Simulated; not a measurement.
Co: the effect of functional

Crystal: Co.

```
CELL_PARAMETERS angstrom
2.48736 0.00000 0.00000
-1.24368 2.15412 0.00000
0.00000 0.00000 4.06329
ATOMIC_POSITIONS crystal
Co 0.33333 0.66667 0.74014
Co 0.66667 0.33333 0.25986
```

This isn't the form of Co at room conditions, which is hcp.

Alike in all runs:

```yaml
Program: an electronic-structure code
Task: band structure
Potentials_or_basis: all-electron LAPW, scalar-relativistic
Cutoff: 328 eV (chosen from the basis error)
Basis_error_allowed: 0.001 eV/atom
k_mesh: 12 × 12 × 7
Occupations: fermi-dirac, width 0.05 eV
Spin: collinear spin, ferromagnetic start
Starting_moments: "[2.0, 2.0] μB"
```

```csv
functional,pressure (GPa),moment (μB),largest force (eV/Å)
PBEsol,-9.4,3.26,0.44
LDA,?,?,?
r2SCAN,-3.2,3.59,0.17
```

What does the run with functional LDA give?

Pressure -17.9 GPa; moment 3.17 μB; largest force 0.41 eV/Å.

Time and hardware: 3 timed runs behind this (inputs of 2 atoms) took 27 to 55 s of wall time each, on 2 threads of Arm Neoverse V2. The hosts were shared with other jobs. The program was a development build.
